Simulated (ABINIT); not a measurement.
Runs of ABINIT 10.8.3 (patched build) on LaS. It takes space group Fm-3m (No. 225, cubic). Conventional cell: a = 5.854 Å, b = 5.854 Å, c = 5.854 Å, α = 90.00°, β = 90.00°, γ = 90.00°. La (site symmetry m-3m) has 6 S at 2.93 Å as nearest neighbours. Around S (site symmetry m-3m) lie 6 La at 2.93 Å. 

| task | level | potentials or basis | cell | k mesh | cutoff (eV) | stop of the response cycle (tolvrs) | q mesh | acoustic sum rule (asr) | cell freedom (optcell) | optimiser (ionmov) | gap on the mesh (eV) | pressure (GPa) | relaxed volume (Å³/atom) |
| --- | --- | --- | --- | --- | --- | --- | --- | --- | --- | --- | --- | --- | --- |
| phonon dispersion | PBEsol | PseudoDojo NC SR PBEsol v0.4.1 standard | as given | 4 × 4 × 4, with 4 shifts | 1361 | 1e-08 | 2 × 2 × 2 | 1 | - | - | - | -2.1 | - |
| relaxation of cell and atoms | PBEsol | PseudoDojo NC SR PBEsol v0.4.1 standard | relaxed | 6 × 6 × 6 | 1497 | - | - | - | 2 | 2 | none | 0.0 | (a) |
| single point | PBEsol | PseudoDojo NC SR PBEsol v0.4.1 standard | as given | 6 × 6 × 6 | 1361 | - | - | - | - | - | none | -2.3 | - |
| relaxation of cell and atoms | LDA | JTH PAW LDA v2.0 | relaxed | 6 × 6 × 6 | 544 | - | - | - | 2 | 2 | none | 0.0 | 24.05 |

Alike in all rows: no spin polarisation; smearing fermi-dirac 0.05 eV.

Fill in the values left out.

(a) 24.40.

Caveats: the mesh is coarse for a metal's response (some runs).

A k mesh can miss the band edges, and the runs leave out spin-orbit coupling on La.

A gap of «none» marks a metal or a gap under the smearing width.

Not every run made on this cell is shown here.

Time and hardware: 4 timed runs behind this needed 79 s to 18 min of wall time each, on 1 to 4 threads or MPI ranks of various AMD EPYC, Arm Neoverse and Intel Xeon processors. Among them: LDA cell relaxation, 79 s on one thread; PBEsol single point, 1.9 min on one thread; PBEsol cell relaxation, 3.9 min on 4 MPI ranks. This isn't a like-for-like benchmark. The hosts were shared with other jobs.
